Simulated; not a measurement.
Runs of the program on TiTe2. It takes space group P-3m1 (No. 164, trigonal). Conventional cell: a = 3.777 Å, b = 3.777 Å, c = 6.498 Å, α = 90.00°, β = 90.00°, γ = 120.00°. Te (site symmetry 3m) is surrounded by 3 Ti at 2.77 Å. Around Ti (site symmetry -3m) lie 6 Te at 2.77 Å.

| task | level | cell | k mesh | cutoff (eV) | smearing | points for each segment of the path | mesh quality | gap on the mesh (eV) | pressure (GPa) | relaxed volume (Å³/atom) | largest force (eV/Å) |
| --- | --- | --- | --- | --- | --- | --- | --- | --- | --- | --- | --- |
| band structure | r2SCAN | as given | 8 × 8 × 4 | 500 | fermi-dirac 0.05 eV | 14 | not flagged | none | 0.9 | - | (a) |
| relaxation of cell and atoms | BLYP | relaxed | 8 × 8 × 4 | 420 | fermi-dirac 0.05 eV | - | not flagged | none | 0.0 | 44.01 | 0.01 |
| single point | PBEsol0 | as given | 5 × 5 × 3 | 420 | fermi-dirac 0.1 eV | - | coarse | none | -2.7 | - | (c) |
| relaxation of cell and atoms | revPBE | relaxed | 8 × 8 × 4 | 420 | fermi-dirac 0.05 eV | - | not flagged | none | 0.0 | (b) | - |
| band structure | revPBE | as given | 8 × 8 × 4 | 420 | fermi-dirac 0.05 eV | 14 | not flagged | none | 2.3 | - | 0.07 |

Alike in all rows: potentials or basis built-in PAW; no spin polarisation.

Q: Fill in the values left out.

A: (a) 0.22; (b) 40.80; (c) 0.44.

Caveats: some runs use coarse meshes; the PAW data sets come from PBE, with cores solved anew for the run's functional, which leaves a small shift of forces and pressure; spin-orbit coupling is left out, which moves the levels of the heavy elements (some runs); the volume moved by over 15 % (some runs); the plane-wave basis is chosen anew once the cell has moved, so the energies of steps on either side of that aren't comparable (some runs); this functional lacks dispersion, which binds the layers, so the pressure and a relaxed spacing across them are unreliable, and here the layers came unbound (some runs); the volume moved by +64 % from the deposited cell, more than functionals usually miss (some runs); the thresholds are loose for stress (some runs).

A k mesh can miss the band edges, and the runs leave out spin-orbit coupling on Te.

A gap of «none» marks a metal or a gap under the smearing width.

Runs at the PBE level aren't shown here.

Wall-clock times with 3 atoms in the input: revPBE band structure, 3.4 s; r2SCAN band structure, 4.7 s; revPBE cell relaxation, 34 s; BLYP cell relaxation, 34 s; PBEsol0 single point, 92 s. They ran on 2 threads of Arm Neoverse V1 or Intel Xeon 6975P-C (Granite Rapids). Launch command: `dft run input.yaml --threads 2 --pin off --max-ram 5632MiB --backend cpu --events-out ev --progress --plain --runs-dir out`. This isn't a like-for-like benchmark. The hosts were shared, so the times are rough. The program was a development build.
